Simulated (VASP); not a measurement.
# GaN: band structure

GaN, F-43m (no. 216), 2 atoms in the cell. RSCAN; PAW potentials Ga_d, N (PBE set).

k points a path segment: 32; Route: KPOINTS_OPT.

## Input

INCAR:
```
METAGGA  = RSCAN          # meta-GGA
ISMEAR   = 0              # smearing method
SIGMA    = 0.03           # smearing width, eV
LWAVE    = False          # write WAVECAR
LCHARG   = False          # write CHGCAR
NBANDS   = 31             # bands
PREC     = Accurate       # precision mode
LASPH    = True           # aspherical terms in the spheres
LREAL    = False          # projectors in reciprocal space
ALGO     = Normal         # electronic algorithm
EDIFF    = 1E-7           # SCF threshold, eV
NELM     = 120            # most SCF steps
GGA_COMPAT= False        
ENCUT    = 640            # plane-wave cutoff, eV
EFERMI   = MIDGAP       
LMIXTAU  = True          
```

KPOINTS:
```
Automatic mesh
0
Gamma
  11 11 11
  0 0 0
```

KPOINTS_OPT:
```
path GXWKGLUWLK,UX
32
line-mode
reciprocal
 0.0000000000  0.0000000000  0.0000000000  G
 0.5000000000  0.0000000000  0.5000000000  X

 0.5000000000  0.0000000000  0.5000000000  X
 0.5000000000  0.2500000000  0.7500000000  W

 0.5000000000  0.2500000000  0.7500000000  W
 0.3750000000  0.3750000000  0.7500000000  K

 0.3750000000  0.3750000000  0.7500000000  K
 0.0000000000  0.0000000000  0.0000000000  G

 0.0000000000  0.0000000000  0.0000000000  G
 0.5000000000  0.5000000000  0.5000000000  L

 0.5000000000  0.5000000000  0.5000000000  L
 0.6250000000  0.2500000000  0.6250000000  U

 0.6250000000  0.2500000000  0.6250000000  U
 0.5000000000  0.2500000000  0.7500000000  W

 0.5000000000  0.2500000000  0.7500000000  W
 0.5000000000  0.5000000000  0.5000000000  L

 0.5000000000  0.5000000000  0.5000000000  L
 0.3750000000  0.3750000000  0.7500000000  K

 0.6250000000  0.2500000000  0.6250000000  U
 0.5000000000  0.0000000000  0.5000000000  X
```

POSCAR:
```
GaN
1.0
    0.0000000000      2.2535006075      2.2535006075
    2.2535006075      0.0000000000      2.2535006075
    2.2535006075      2.2535006075      0.0000000000
Ga N
1 1
Direct
    0.0000000000      0.0000000000      0.0000000000
    0.2500000000      0.2500000000      0.2500000000
```

Commands:
```
cat potpaw_PBE.64/Ga_d/POTCAR potpaw_PBE.64/N/POTCAR > POTCAR
mpirun -np 1 vasp_std > vasp.out
```

## Result

- Smallest gap over path and mesh (eV): 2.139
- Fermi level (eV): 6.023

Limits: rSCAN gaps are mostly well below measured ones.

VASP 6.6.1 took 642 s on 1 core (AMD EPYC 9R45 (Zen 5)), a shared host.
